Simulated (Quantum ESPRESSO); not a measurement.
Here is a Quantum ESPRESSO 7.5 calculation.

File pw.in:

```
&CONTROL
  calculation = 'scf'
  prefix = 'pwscf'
  outdir = './tmp'
  pseudo_dir = './pseudo'
  tprnfor = .true.
  tstress = .true.
  disk_io = 'low'
/
&SYSTEM
  ibrav = 0
  nat = 4
  ntyp = 2
  ecutwfc = 45
  ecutrho = 360
  nbnd = 42
  occupations = 'smearing'
  smearing = 'fd'
  degauss = 0.00367493
/
&ELECTRONS
  conv_thr = 8d-10
  electron_maxstep = 120
  mixing_beta = 0.5
/
ATOMIC_SPECIES
Cu    63.5460 cu_lda_v1.2.uspp.F.UPF
N     14.0070 n_lda_v1.2.uspp.F.UPF
CELL_PARAMETERS angstrom
   3.8070000000    0.0000000000    0.0000000000
   0.0000000000    3.8070000000    0.0000000000
   0.0000000000    0.0000000000    3.8070000000
ATOMIC_POSITIONS crystal
Cu     0.0000000000    0.0000000000    0.5000000000
Cu     0.0000000000    0.5000000000    0.0000000000
Cu     0.5000000000    0.0000000000    0.0000000000
N      0.0000000000    0.0000000000    0.0000000000
K_POINTS automatic
7 7 7 0 0 0
```

The input nscf.in:

```
&CONTROL
  calculation = 'nscf'
  prefix = 'pwscf'
  outdir = './tmp'
  pseudo_dir = './pseudo'
  disk_io = 'low'
/
&SYSTEM
  ibrav = 0
  nat = 4
  ntyp = 2
  ecutwfc = 45
  ecutrho = 360
  nbnd = 58
  occupations = 'smearing'
  smearing = 'fd'
  degauss = 0.00367493
  nosym = .true.
  noinv = .true.
/
&ELECTRONS
  conv_thr = 1d-09
  electron_maxstep = 120
  mixing_beta = 0.5
  diago_full_acc = .true.
/
ATOMIC_SPECIES
Cu    63.5460 cu_lda_v1.2.uspp.F.UPF
N     14.0070 n_lda_v1.2.uspp.F.UPF
CELL_PARAMETERS angstrom
   3.8070000000    0.0000000000    0.0000000000
   0.0000000000    3.8070000000    0.0000000000
   0.0000000000    0.0000000000    3.8070000000
ATOMIC_POSITIONS crystal
Cu     0.0000000000    0.0000000000    0.5000000000
Cu     0.0000000000    0.5000000000    0.0000000000
Cu     0.5000000000    0.0000000000    0.0000000000
N      0.0000000000    0.0000000000    0.0000000000
K_POINTS crystal
64
  0.00000000   0.00000000   0.00000000 1.56250000e-02
  0.00000000   0.00000000   0.25000000 1.56250000e-02
  0.00000000   0.00000000   0.50000000 1.56250000e-02
  0.00000000   0.00000000   0.75000000 1.56250000e-02
  0.00000000   0.25000000   0.00000000 1.56250000e-02
  0.00000000   0.25000000   0.25000000 1.56250000e-02
  0.00000000   0.25000000   0.50000000 1.56250000e-02
  0.00000000   0.25000000   0.75000000 1.56250000e-02
  0.00000000   0.50000000   0.00000000 1.56250000e-02
  0.00000000   0.50000000   0.25000000 1.56250000e-02
  0.00000000   0.50000000   0.50000000 1.56250000e-02
  0.00000000   0.50000000   0.75000000 1.56250000e-02
  0.00000000   0.75000000   0.00000000 1.56250000e-02
  0.00000000   0.75000000   0.25000000 1.56250000e-02
  0.00000000   0.75000000   0.50000000 1.56250000e-02
  0.00000000   0.75000000   0.75000000 1.56250000e-02
  0.25000000   0.00000000   0.00000000 1.56250000e-02
  0.25000000   0.00000000   0.25000000 1.56250000e-02
  0.25000000   0.00000000   0.50000000 1.56250000e-02
  0.25000000   0.00000000   0.75000000 1.56250000e-02
  0.25000000   0.25000000   0.00000000 1.56250000e-02
  0.25000000   0.25000000   0.25000000 1.56250000e-02
  0.25000000   0.25000000   0.50000000 1.56250000e-02
  0.25000000   0.25000000   0.75000000 1.56250000e-02
  0.25000000   0.50000000   0.00000000 1.56250000e-02
  0.25000000   0.50000000   0.25000000 1.56250000e-02
  0.25000000   0.50000000   0.50000000 1.56250000e-02
  0.25000000   0.50000000   0.75000000 1.56250000e-02
  0.25000000   0.75000000   0.00000000 1.56250000e-02
  0.25000000   0.75000000   0.25000000 1.56250000e-02
  0.25000000   0.75000000   0.50000000 1.56250000e-02
  0.25000000   0.75000000   0.75000000 1.56250000e-02
  0.50000000   0.00000000   0.00000000 1.56250000e-02
  0.50000000   0.00000000   0.25000000 1.56250000e-02
  0.50000000   0.00000000   0.50000000 1.56250000e-02
  0.50000000   0.00000000   0.75000000 1.56250000e-02
  0.50000000   0.25000000   0.00000000 1.56250000e-02
  0.50000000   0.25000000   0.25000000 1.56250000e-02
  0.50000000   0.25000000   0.50000000 1.56250000e-02
  0.50000000   0.25000000   0.75000000 1.56250000e-02
  0.50000000   0.50000000   0.00000000 1.56250000e-02
  0.50000000   0.50000000   0.25000000 1.56250000e-02
  0.50000000   0.50000000   0.50000000 1.56250000e-02
  0.50000000   0.50000000   0.75000000 1.56250000e-02
  0.50000000   0.75000000   0.00000000 1.56250000e-02
  0.50000000   0.75000000   0.25000000 1.56250000e-02
  0.50000000   0.75000000   0.50000000 1.56250000e-02
  0.50000000   0.75000000   0.75000000 1.56250000e-02
  0.75000000   0.00000000   0.00000000 1.56250000e-02
  0.75000000   0.00000000   0.25000000 1.56250000e-02
  0.75000000   0.00000000   0.50000000 1.56250000e-02
  0.75000000   0.00000000   0.75000000 1.56250000e-02
  0.75000000   0.25000000   0.00000000 1.56250000e-02
  0.75000000   0.25000000   0.25000000 1.56250000e-02
  0.75000000   0.25000000   0.50000000 1.56250000e-02
  0.75000000   0.25000000   0.75000000 1.56250000e-02
  0.75000000   0.50000000   0.00000000 1.56250000e-02
  0.75000000   0.50000000   0.25000000 1.56250000e-02
  0.75000000   0.50000000   0.50000000 1.56250000e-02
  0.75000000   0.50000000   0.75000000 1.56250000e-02
  0.75000000   0.75000000   0.00000000 1.56250000e-02
  0.75000000   0.75000000   0.25000000 1.56250000e-02
  0.75000000   0.75000000   0.50000000 1.56250000e-02
  0.75000000   0.75000000   0.75000000 1.56250000e-02
```

Contents of pw2wan.in:

```
&INPUTPP
  prefix = 'pwscf'
  outdir = './tmp'
  seedname = 'w'
  write_mmn = .true.
  write_amn = .true.
/
```

bands.in

```
&CONTROL
  calculation = 'bands'
  prefix = 'pwscf'
  outdir = './tmp'
  pseudo_dir = './pseudo'
  disk_io = 'low'
/
&SYSTEM
  ibrav = 0
  nat = 4
  ntyp = 2
  ecutwfc = 45
  ecutrho = 360
  nbnd = 58
  occupations = 'smearing'
  smearing = 'fd'
  degauss = 0.00367493
/
&ELECTRONS
  conv_thr = 1d-08
  electron_maxstep = 120
  mixing_beta = 0.5
  diago_full_acc = .true.
/
ATOMIC_SPECIES
Cu    63.5460 cu_lda_v1.2.uspp.F.UPF
N     14.0070 n_lda_v1.2.uspp.F.UPF
CELL_PARAMETERS angstrom
   3.8070000000    0.0000000000    0.0000000000
   0.0000000000    3.8070000000    0.0000000000
   0.0000000000    0.0000000000    3.8070000000
ATOMIC_POSITIONS crystal
Cu     0.0000000000    0.0000000000    0.5000000000
Cu     0.0000000000    0.5000000000    0.0000000000
Cu     0.5000000000    0.0000000000    0.0000000000
N      0.0000000000    0.0000000000    0.0000000000
K_POINTS crystal
93
  0.00000000   0.00000000   0.00000000 1
  0.00000000   0.04166700   0.00000000 1
  0.00000000   0.08333300   0.00000000 1
  0.00000000   0.12500000   0.00000000 1
  0.00000000   0.16666700   0.00000000 1
  0.00000000   0.20833300   0.00000000 1
  0.00000000   0.25000000   0.00000000 1
  0.00000000   0.29166700   0.00000000 1
  0.00000000   0.33333300   0.00000000 1
  0.00000000   0.37500000   0.00000000 1
  0.00000000   0.41666700   0.00000000 1
  0.00000000   0.45833300   0.00000000 1
  0.00000000   0.50000000   0.00000000 1
  0.04166700   0.50000000   0.00000000 1
  0.08333300   0.50000000   0.00000000 1
  0.12500000   0.50000000   0.00000000 1
  0.16666700   0.50000000   0.00000000 1
  0.20833300   0.50000000   0.00000000 1
  0.25000000   0.50000000   0.00000000 1
  0.29166700   0.50000000   0.00000000 1
  0.33333300   0.50000000   0.00000000 1
  0.37500000   0.50000000   0.00000000 1
  0.41666700   0.50000000   0.00000000 1
  0.45833300   0.50000000   0.00000000 1
  0.50000000   0.50000000   0.00000000 1
  0.47058800   0.47058800   0.00000000 1
  0.44117600   0.44117600   0.00000000 1
  0.41176500   0.41176500   0.00000000 1
  0.38235300   0.38235300   0.00000000 1
  0.35294100   0.35294100   0.00000000 1
  0.32352900   0.32352900   0.00000000 1
  0.29411800   0.29411800   0.00000000 1
  0.26470600   0.26470600   0.00000000 1
  0.23529400   0.23529400   0.00000000 1
  0.20588200   0.20588200   0.00000000 1
  0.17647100   0.17647100   0.00000000 1
  0.14705900   0.14705900   0.00000000 1
  0.11764700   0.11764700   0.00000000 1
  0.08823500   0.08823500   0.00000000 1
  0.05882400   0.05882400   0.00000000 1
  0.02941200   0.02941200   0.00000000 1
  0.00000000   0.00000000   0.00000000 1
  0.02381000   0.02381000   0.02381000 1
  0.04761900   0.04761900   0.04761900 1
  0.07142900   0.07142900   0.07142900 1
  0.09523800   0.09523800   0.09523800 1
  0.11904800   0.11904800   0.11904800 1
  0.14285700   0.14285700   0.14285700 1
  0.16666700   0.16666700   0.16666700 1
  0.19047600   0.19047600   0.19047600 1
  0.21428600   0.21428600   0.21428600 1
  0.23809500   0.23809500   0.23809500 1
  0.26190500   0.26190500   0.26190500 1
  0.28571400   0.28571400   0.28571400 1
  0.30952400   0.30952400   0.30952400 1
  0.33333300   0.33333300   0.33333300 1
  0.35714300   0.35714300   0.35714300 1
  0.38095200   0.38095200   0.38095200 1
  0.40476200   0.40476200   0.40476200 1
  0.42857100   0.42857100   0.42857100 1
  0.45238100   0.45238100   0.45238100 1
  0.47619000   0.47619000   0.47619000 1
  0.50000000   0.50000000   0.50000000 1
  0.47058800   0.50000000   0.47058800 1
  0.44117600   0.50000000   0.44117600 1
  0.41176500   0.50000000   0.41176500 1
  0.38235300   0.50000000   0.38235300 1
  0.35294100   0.50000000   0.35294100 1
  0.32352900   0.50000000   0.32352900 1
  0.29411800   0.50000000   0.29411800 1
  0.26470600   0.50000000   0.26470600 1
  0.23529400   0.50000000   0.23529400 1
  0.20588200   0.50000000   0.20588200 1
  0.17647100   0.50000000   0.17647100 1
  0.14705900   0.50000000   0.14705900 1
  0.11764700   0.50000000   0.11764700 1
  0.08823500   0.50000000   0.08823500 1
  0.05882400   0.50000000   0.05882400 1
  0.02941200   0.50000000   0.02941200 1
  0.00000000   0.50000000   0.00000000 1
  0.50000000   0.50000000   0.00000000 1
  0.50000000   0.50000000   0.04166700 1
  0.50000000   0.50000000   0.08333300 1
  0.50000000   0.50000000   0.12500000 1
  0.50000000   0.50000000   0.16666700 1
  0.50000000   0.50000000   0.20833300 1
  0.50000000   0.50000000   0.25000000 1
  0.50000000   0.50000000   0.29166700 1
  0.50000000   0.50000000   0.33333300 1
  0.50000000   0.50000000   0.37500000 1
  0.50000000   0.50000000   0.41666700 1
  0.50000000   0.50000000   0.45833300 1
  0.50000000   0.50000000   0.50000000 1
```

The input w.win:

```
num_wann = 31
num_bands = 46
guiding_centres = true
dis_froz_max = 14.13
dis_num_iter = 600
dis_mix_ratio = 0.5
dis_conv_tol = 1.0d-9
num_iter = 400
conv_tol = 1.0d-9
conv_window = 4
num_print_cycles = 40
fermi_energy = 10.6382
bands_plot = true
write_hr = true
mp_grid = 4 4 4
exclude_bands = 1-12
begin projections
Cu: s;p;d
N: s;p
end projections
begin unit_cell_cart
ang
  3.8070000000   0.0000000000   0.0000000000
  0.0000000000   3.8070000000   0.0000000000
  0.0000000000   0.0000000000   3.8070000000
end unit_cell_cart
begin atoms_frac
Cu   0.0000000000   0.0000000000   0.5000000000
Cu   0.0000000000   0.5000000000   0.0000000000
Cu   0.5000000000   0.0000000000   0.0000000000
N    0.0000000000   0.0000000000   0.0000000000
end atoms_frac
begin kpoint_path
G   0.0000000000   0.0000000000   0.0000000000  X   0.0000000000   0.5000000000   0.0000000000
X   0.0000000000   0.5000000000   0.0000000000  M   0.5000000000   0.5000000000   0.0000000000
M   0.5000000000   0.5000000000   0.0000000000  G   0.0000000000   0.0000000000   0.0000000000
G   0.0000000000   0.0000000000   0.0000000000  R   0.5000000000   0.5000000000   0.5000000000
R   0.5000000000   0.5000000000   0.5000000000  X   0.0000000000   0.5000000000   0.0000000000
M   0.5000000000   0.5000000000   0.0000000000  R   0.5000000000   0.5000000000   0.5000000000
end kpoint_path
bands_num_points = 12
begin kpoints
  0.00000000   0.00000000   0.00000000
  0.00000000   0.00000000   0.25000000
  0.00000000   0.00000000   0.50000000
  0.00000000   0.00000000   0.75000000
  0.00000000   0.25000000   0.00000000
  0.00000000   0.25000000   0.25000000
  0.00000000   0.25000000   0.50000000
  0.00000000   0.25000000   0.75000000
  0.00000000   0.50000000   0.00000000
  0.00000000   0.50000000   0.25000000
  0.00000000   0.50000000   0.50000000
  0.00000000   0.50000000   0.75000000
  0.00000000   0.75000000   0.00000000
  0.00000000   0.75000000   0.25000000
  0.00000000   0.75000000   0.50000000
  0.00000000   0.75000000   0.75000000
  0.25000000   0.00000000   0.00000000
  0.25000000   0.00000000   0.25000000
  0.25000000   0.00000000   0.50000000
  0.25000000   0.00000000   0.75000000
  0.25000000   0.25000000   0.00000000
  0.25000000   0.25000000   0.25000000
  0.25000000   0.25000000   0.50000000
  0.25000000   0.25000000   0.75000000
  0.25000000   0.50000000   0.00000000
  0.25000000   0.50000000   0.25000000
  0.25000000   0.50000000   0.50000000
  0.25000000   0.50000000   0.75000000
  0.25000000   0.75000000   0.00000000
  0.25000000   0.75000000   0.25000000
  0.25000000   0.75000000   0.50000000
  0.25000000   0.75000000   0.75000000
  0.50000000   0.00000000   0.00000000
  0.50000000   0.00000000   0.25000000
  0.50000000   0.00000000   0.50000000
  0.50000000   0.00000000   0.75000000
  0.50000000   0.25000000   0.00000000
  0.50000000   0.25000000   0.25000000
  0.50000000   0.25000000   0.50000000
  0.50000000   0.25000000   0.75000000
  0.50000000   0.50000000   0.00000000
  0.50000000   0.50000000   0.25000000
  0.50000000   0.50000000   0.50000000
  0.50000000   0.50000000   0.75000000
  0.50000000   0.75000000   0.00000000
  0.50000000   0.75000000   0.25000000
  0.50000000   0.75000000   0.50000000
  0.50000000   0.75000000   0.75000000
  0.75000000   0.00000000   0.00000000
  0.75000000   0.00000000   0.25000000
  0.75000000   0.00000000   0.50000000
  0.75000000   0.00000000   0.75000000
  0.75000000   0.25000000   0.00000000
  0.75000000   0.25000000   0.25000000
  0.75000000   0.25000000   0.50000000
  0.75000000   0.25000000   0.75000000
  0.75000000   0.50000000   0.00000000
  0.75000000   0.50000000   0.25000000
  0.75000000   0.50000000   0.50000000
  0.75000000   0.50000000   0.75000000
  0.75000000   0.75000000   0.00000000
  0.75000000   0.75000000   0.25000000
  0.75000000   0.75000000   0.50000000
  0.75000000   0.75000000   0.75000000
end kpoints
```

Potentials or basis: GBRV 1.5 LDA.

Command:

```console
$ OMP_NUM_THREADS=1 pw.x -in pw.in > pw.out
$ OMP_NUM_THREADS=1 pw.x -in nscf.in > nscf.out
$ wannier90.x -pp w
$ OMP_NUM_THREADS=1 pw2wannier90.x -in pw2wan.in > pw2wan.out
$ wannier90.x w
$ OMP_NUM_THREADS=1 pw.x -in bands.in > bands.out
```

(1) What does it give for the total Wannier spread?

(2) Predict the RMS miss of the Wannier bands.

(3) What does it give for the band gap along the path?

(4) Estimate the pressure.

Results:

(1) 24.17 Å² over 31 functions.

(2) 0.007 eV.

(3) 0.18 eV, indirect (least direct gap 0.70 eV).

(4) -8.8 GPa.

Caveat: the Wannier minimisation didn't converge.

Cost: the Quantum ESPRESSO run behind this (4 atoms in its input) took 5.3 min on one thread of Intel Xeon Platinum 8259CL (Skylake/Cascade Lake). The host was shared with other jobs.
